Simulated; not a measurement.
# NbB2 (P6/mmm): settings compared

Aim: see how the results for NbB2 move with the level of theory and the settings. Levels: r2SCAN, r2SCAN+U. Tasks: band structure.

Program: an electronic-structure code. These are calculated values, not measurements. Logs are shortened: lines on timing, memory, paths and dates and some standing lists are left out, and cuts for length are marked.

**1. Starting point**

It takes space group P6/mmm (No. 191, hexagonal). Conventional cell: a = 3.086 Å, b = 3.086 Å, c = 3.306 Å, α = 90.00°, β = 90.00°, γ = 120.00°. Around Nb (site symmetry 6/mmm) lie 12 B at 2.43 Å. Around B (site symmetry -6m2) lie 3 B at 1.78 Å.

**2. Band structure, r2SCAN**

input.yaml

```yaml
crystal:
  lattice:
    - [3.086, 0.0, 0.0]
    - [-1.543, 2.6725543961, 0.0]
    - [0.0, 0.0, 3.306]
  atoms:
    - { symbol: Nb, position: [0.0, 0.0, 0.0] }
    - { symbol: B, position: [0.6666666667, 0.3333333333, 0.5] }
    - { symbol: B, position: [0.3333333333, 0.6666666667, 0.5] }
hamiltonian:
  xc: r2scan
  pseudopotentials: { kind: paw }
kpoints:
  mp_grid: { grid: [10, 10, 8] }
  band_path:
    path:
      - [[0.0, 0.0, 0.0], [0.5, 0.0, 0.0], [0.3333333333, 0.3333333333, 0.0], [0.0, 0.0, 0.0], [0.0, 0.0, 0.5], [0.5, 0.0, 0.5], [0.3333333333, 0.3333333333, 0.5], [0.0, 0.0, 0.5]]
      - [[0.5, 0.0, 0.5], [0.5, 0.0, 0.0]]
      - [[0.3333333333, 0.3333333333, 0.0], [0.3333333333, 0.3333333333, 0.5]]
    npoints: 14
scf:
  occupations: { method: fermi_dirac, width: 0.05 }
  n_extra_bands: 7
output:
  forces: true
  stress: true
  eigenvalues: true
  fatbands: true
```

Potentials or basis: built-in PAW.

Started as:

```bash
$ dft run input.yaml --threads 2 --pin off --max-ram 5632MiB --backend cpu --events-out ev --progress --plain --runs-dir out
```

The program printed:

```text
Warning: RAYON_NUM_THREADS=2 ignored (pool sized by the plan → 2); use --threads N
scf.n_extra_bands = 7 over 10 filled bands (N_el = 19.0): the run solves 17 bands
Engine: dft, aarch64-unknown-linux-gnu
Pseudopotentials: kind: paw
Pseudopotential: Nb, paw, valence charge 13, recommended cutoff 500 eV (meta_gga), Nb.paw
Pseudopotential: B, paw, valence charge 3, recommended cutoff 500 eV (meta_gga), B.paw
Functional definition: r2SCAN
  parameter k0 = 0.174
  parameter k1 = 0.065
  parameter a1 = 4.9479
  exchange = r2scan_x(k0 = k0, k1 = k1, a1 = a1)
  correlation = r2scan_c
Crystal: 3 atoms, lattice volume = 27.266 Å³
Basis set: ecut = 500 eV, 721 PW (Γ), exchange–correlation on 96×96×100 points (64 copies of the dense FFT grid, shifted against one another)
Bands: 17, of which v1, the nominal top of the filled ones, is band 10 counted from 1 (9 counted from 0)
Symmetry: 24 space group operations
Space group: P6/mmm (ITA 191), of the structure as read, at distance tolerance 3.0e-5 Å
k-points: 70 of 800
Non-local potential: Nb, projectors of the file, l = 0: 3, l = 1: 2, l = 2: 2, l = 3: 1
Non-local potential: B, projectors of the file, l = 0: 2, l = 1: 2, l = 2: 1
PAW form: soft (Blöchl's): semilocal exchange-correlation on the pseudo side does not see the compensation charge
PAW frozen core: Nb, regenerated for the run's functional (the file was generated under x = pbe(κ = 0.804, μ = 0.2195149727645171), c = pbe(β = 0.06672455060314922))
PAW frozen core: B, regenerated for the run's functional (the file was generated under x = pbe(κ = 0.804, μ = 0.2195149727645171), c = pbe(β = 0.06672455060314922))
PAW one-centre angular grid: Nb, 590 points (default); XC on 160 Gauss nodes
PAW one-centre angular grid: B, 302 points (default); XC on 160 Gauss nodes
Initial density: superposition of atomic densities (neutral atoms: chi_scale 0, normalization atom), corrected by the library's trained network
Initial wavefunctions: pseudopotential atomic-orbital guess
Functional: x = r2scan, c = r2scan; τ floored in thin density (d = 2e-4 eV/Å³)
SCF iter   1: F=—  HF=-4878.958453 eV  |F-HF|=—  |Δ(HF+E_count)|=         —  Δρ=7.46e-3  dr2=8.24e-3  dr2_τ=2.82e-1  ethr=1.77e-3  ⟨swp⟩=5.8  Hψ=6449  notcnv=0  defer=14
preconditioner: auto → none  [metal: Δε(μ)=0.119 eV  Ē_g=12.481 eV  σ=0.050 eV  W_gap=0.42  n_scr=8 (ndim 8)  ℏωp=23.6 eV  f_vac=0.000  D(μ)=1.18/eV (n_scr^D=8)  sad-step TF]
SCF iter   2: F=—  HF=-4878.998467 eV  |F-HF|=—  |Δ(HF+E_count)|=   4.00e-2  Δρ=4.94e-3  dr2=3.11e-3  dr2_τ=1.87e-4  ethr=4.34e-5  ⟨swp⟩=2.0  Hψ=2545  notcnv=0  defer=115
SCF iter   3: F=—  HF=-4878.998896 eV  |F-HF|=—  |Δ(HF+E_count)|=   4.29e-4  Δρ=2.03e-3  dr2=2.25e-3  dr2_τ=1.61e-4  ethr=1.64e-5  ⟨swp⟩=2.1  Hψ=1764  notcnv=0  defer=115
SCF iter   4: F=—  HF=-4878.998302 eV  |F-HF|=—  |Δ(HF+E_count)|=   5.94e-4  Δρ=5.04e-4  dr2=4.95e-5  dr2_τ=1.06e-5  ethr=1.19e-5  ⟨swp⟩=2.4  Hψ=1457  notcnv=0  defer=115
SCF iter   5: F=—  HF=-4878.998304 eV  |F-HF|=—  |Δ(HF+E_count)|=   1.78e-6  Δρ=1.24e-4  dr2=2.28e-6  dr2_τ=4.25e-7  ethr=2.61e-7  ⟨swp⟩=2.2  Hψ=1618  notcnv=0  defer=115
SCF iter   6: F=—  HF=-4878.998305 eV  |F-HF|=—  |Δ(HF+E_count)|=   1.33e-6  Δρ=4.13e-5  dr2=2.04e-7  dr2_τ=2.04e-8  ethr=1.20e-8  ⟨swp⟩=2.8  Hψ=1680  notcnv=0  defer=115
SCF iter   7: F=-4878.998305 eV  HF=-4878.998305 eV  |F-HF|=4.21e-9  |Δ(HF+E_count)|=   8.35e-8  Δρ=4.99e-6  dr2=2.82e-9  dr2_τ=4.47e-10  ethr=5.26e-10  ⟨swp⟩=7.9  Hψ=4717  notcnv=0
SCF 1 converged in 7 iterations: F = -4878.998305 eV  dr2 = 2.82e-9
NSCF: frozen V_eff on 129 k-points
SCF converged after 7 iterations
Free energy (F): -4878.998305 eV
Harris-Foulkes:  -4878.998305 eV  (|F-HF|=4.21e-9)
Internal energy: -4878.988978 eV  (E = F + TS)
E sigma→0 (E₀):  -4878.993642 eV
Entropy (-TS):   -0.009327 eV (-3.109 meV/atom)
Fermi energy:    18.851314 eV
--- Per-component energies (eV) ---
  E_band       = -27.511466
  E_kinetic    = 497.740162
  E_local      = -695.433585  (includes V_loc(G=0)·N_el)
  E_nonlocal   = 139.712670
  E_hartree    = 224.336074
  E_xc         = -235.608330
  E_vxc        = -323.658754  (∫ρ·V_xc dr)
  E_paw        = -3250.100640  (= ΣΔE_a)
  E_vpaw       = -113.350814  (= ΣTr[D̂ρ^β])
  E_aug_tail   = 0.000002  (compensation charges beyond the density's cutoff)
  E_vtau       = 18.806176  (kinetic-family band-sum trace: ∫τ·v_τ [+ j·A + Jᵃ·Aᵃ] dr)
  E_ewald      = -1559.406015
  E_core_change = -0.229315  (= ΣΔE_core)
  E_smearing   = -0.009327  (= −TS)
  E_closure    = -0.000000  (closes the sum)
  Σ components = -4878.998305   (vs F -4878.998305, Δ=0.00e0)
--- Forces (eV/Å), atoms counted from 1 ---
  atom   1  Nb     0.00000000    -0.00000000     0.00000000
  atom   2  B     -0.00000000     0.00000000     0.00000000
  atom   3  B     -0.00000000    -0.00000000    -0.00000000
  max |Σ_I F_I| component: 1.11e-16 eV/Å
--- Stress (GPa, compression-positive) ---
        4.906718      -0.000000      -0.000000
       -0.000000       4.906718      -0.000000
       -0.000000      -0.000000       4.539751
  P = ⅓ Tr σ = 4.7844 GPa (47.844 kbar)
--- Band table (eV; the first three rows and the last of 70) ---
  k-point 0: bands = ["-38.8010", "-14.2797", "-13.7845", "-13.7845", "3.5197", "14.2873", "14.2873", "14.3559", "15.4248", "20.2235", "20.2235", "22.2458", "22.2458", "23.3633", "23.3648", "23.3648", "27.1720"]
  k-point 1: bands = ["-38.7972", "-14.3405", "-13.7797", "-13.7797", "3.7834", "13.3278", "14.4733", "14.4733", "16.3376", "19.3325", "19.3325", "21.6693", "21.6693", "23.3679", "24.6607", "24.6607", "27.0902"]
  k-point 2: bands = ["-38.7880", "-14.4844", "-13.7681", "-13.7681", "4.4992", "11.8062", "15.0243", "15.0243", "17.6579", "18.1052", "18.1052", "20.3159", "20.3159", "23.3794", "26.9004", "27.0310", "27.0310"]
  k-point 69: bands = ["-38.6619", "-14.4512", "-14.3712", "-14.2190", "7.4446", "8.4791", "12.2700", "14.1115", "14.2282", "21.2286", "23.3549", "23.4979", "24.0329", "24.9806", "25.3604", "28.0854", "28.2443"]
```

Wall time 4.2 s (2 threads of Arm Neoverse V1, shared host); peak memory 0.35 GiB.

What came out:

- Free energy: -4878.9983 eV
- Pressure: 4.8 GPa
- Band gap on the k mesh: none (metal or under the smearing width)

Levels at the corners of the path, in eV from the Fermi level:
```csv
point,band 5,band 6,band 7,band 8,band 9,band 10,band 11,band 12,band 13,band 14
Γ,-15.33,-4.56,-4.56,-4.50,-3.43,1.37,1.37,3.39,3.39,4.51
M,-11.25,-10.59,-5.57,-4.70,-4.53,0.36,1.82,2.77,3.42,6.27
K,-9.85,-9.85,-9.00,-4.04,-4.04,0.05,0.05,1.24,7.82,7.82
Γ,-15.33,-4.56,-4.56,-4.50,-3.43,1.37,1.37,3.39,3.39,4.51
A,-12.90,-9.15,-2.07,-2.07,-1.85,-1.85,-1.21,-1.21,0.75,4.55
L,-12.21,-8.80,-6.65,-6.18,-3.69,2.33,3.15,3.70,5.37,5.39
H,-10.93,-10.93,-6.60,-4.63,-4.63,2.40,4.88,4.88,5.39,5.39
A,-12.90,-9.15,-2.07,-2.07,-1.85,-1.85,-1.21,-1.21,0.75,4.55
L,-12.21,-8.80,-6.65,-6.18,-3.69,2.33,3.15,3.70,5.37,5.39
M,-11.25,-10.59,-5.57,-4.70,-4.53,0.36,1.82,2.77,3.42,6.27
K,-9.85,-9.85,-9.00,-4.04,-4.04,0.05,0.05,1.24,7.82,7.82
H,-10.93,-10.93,-6.60,-4.63,-4.63,2.40,4.88,4.88,5.39,5.39
```

Caveat: the PAW data sets come from PBE, with cores solved anew for the run's functional, which leaves a small shift of forces and pressure.

**3. Band structure, r2SCAN+U**

Edit input.yaml of step 2 so:

```diff
@@ -12,2 +12,3 @@
   pseudopotentials: { kind: paw }
+  hubbard: { sites: [{ species: Nb, l: d, u_eff: 1.0 }] }
 kpoints:
@@ -27,2 +28,2 @@
   eigenvalues: true
-  fatbands: true
+  fatbands: false
```

Potentials or basis: built-in PAW.

Started as:

```bash
$ dft run input.yaml --threads 2 --pin off --max-ram 5632MiB --backend cpu --events-out ev --progress --plain --runs-dir out
```

Run time: 4.9 s. Hardware: 2 threads of Arm Neoverse V1, shared host; peak memory 0.38 GiB.

It converged, with:

| Property | Result |
| --- | --- |
| Free energy | -4877.7875 eV |
| Pressure | 5.1 GPa |
| Band gap on the k mesh | none (metal or under the smearing width) |

Stress tensor (GPa, compression positive):
```
5.02 0.00 0.00
0.00 5.02 0.00
0.00 0.00 5.24
```

Levels at the corners of the path, in eV from the Fermi level:
```tsv
point	band 6	band 7	band 8	band 9	band 10	band 11	band 12	band 13
Γ	-4.58	-4.58	-4.46	-3.47	1.39	1.39	3.37	3.37
M	-10.62	-5.57	-4.69	-4.56	0.39	1.78	2.75	3.42
K	-9.88	-9.01	-4.03	-4.03	0.03	0.03	1.25	7.80
Γ	-4.58	-4.58	-4.46	-3.47	1.39	1.39	3.37	3.37
A	-9.19	-2.10	-2.10	-1.84	-1.84	-1.21	-1.21	0.77
L	-8.83	-6.66	-6.20	-3.74	2.35	3.13	3.66	5.36
H	-10.93	-6.63	-4.65	-4.65	2.43	4.87	4.87	5.35
A	-9.19	-2.10	-2.10	-1.84	-1.84	-1.21	-1.21	0.77
L	-8.83	-6.66	-6.20	-3.74	2.35	3.13	3.66	5.36
M	-10.62	-5.57	-4.69	-4.56	0.39	1.78	2.75	3.42
K	-9.88	-9.01	-4.03	-4.03	0.03	0.03	1.25	7.80
H	-10.93	-6.63	-4.65	-4.65	2.43	4.87	4.87	5.35
```

Eigenvalues of the final occupation matrices:
```
  site  spin  trace               eigenvalues
site 1     1   2.06  0.39 0.40 0.40 0.44 0.44
```

Caveat: U without spin polarisation on a metal has little footing; the PAW data sets come from PBE, with cores solved anew for the run's functional, which leaves a small shift of forces and pressure; the U is typed as a test and isn't derived for this compound.
